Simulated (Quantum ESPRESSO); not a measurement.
CuPt under changes of volume

One of the cells (13.644 Å³/atom); the others are scaled copies at fixed shape and fractional positions:

```
Pt Cu
1.0
     1.36230    0.78652    4.24445
    -1.36230    0.78652    4.24445
     0.00000   -1.57305    4.24445
Pt Cu
1 1
Direct
  0.50000 0.50000 0.50000
  0.00000 0.00000 0.00000
```

The cell comes from a database or a generator and needn't be the stable form of this composition.

* Program: Quantum ESPRESSO 7.5
* Functional: r2SCAN
* Potentials or basis: SG15 PBE 1.2
* Cutoff: 1197 eV
* Density cutoff: 4789 eV
* k mesh: 4 × 4 × 4
* Occupations: fermi-dirac, width 0.05 eV
* Spin: no spin polarisation

```tsv
volume (Å³/atom)	energy over the lowest point (meV/atom)	pressure (GPa)
12.825	28.55	13.8
13.098	10.04	7.9
13.371	0.89	2.8
13.644	0.00	-1.8
13.916	6.43	-5.8
14.189	?	?
14.462	37.55	-12.1
```

Problem. What does the run at 14.189 Å³/atom give?

Solution. Energy over the lowest point 19.29 meV/atom; pressure -9.2 GPa.

Worked out: A Birch-Murnaghan fit of order 3 (a polynomial in V^(-2/3)) to the other rows has its minimum at 13.54 Å³/atom with B0 = V·E''(V) = 222 GPa and B' = 5.4 at fixed shape and positions, which overstates the stiffness. It gives 19.18 meV/atom at 14.189 Å³/atom, against the run's 19.29, and -dE/dV = -9.2 GPa, against -9.2.

Energies are extrapolated to zero smearing.

Caveats: all runs use coarse meshes; the potentials were made for another functional, which shifts forces and pressure.

Cost: 7 timed runs behind this (r2SCAN single point; inputs of 2 atoms) took 4.6 to 5.4 min of wall time each (median 5.2 min), on 2 MPI ranks of Arm Neoverse V2. Launch command: `OMP_NUM_THREADS=1 mpirun -n 2 pw.x -nk 2 -in pw.in > pw.out`. The hosts were shared, so the times are rough.
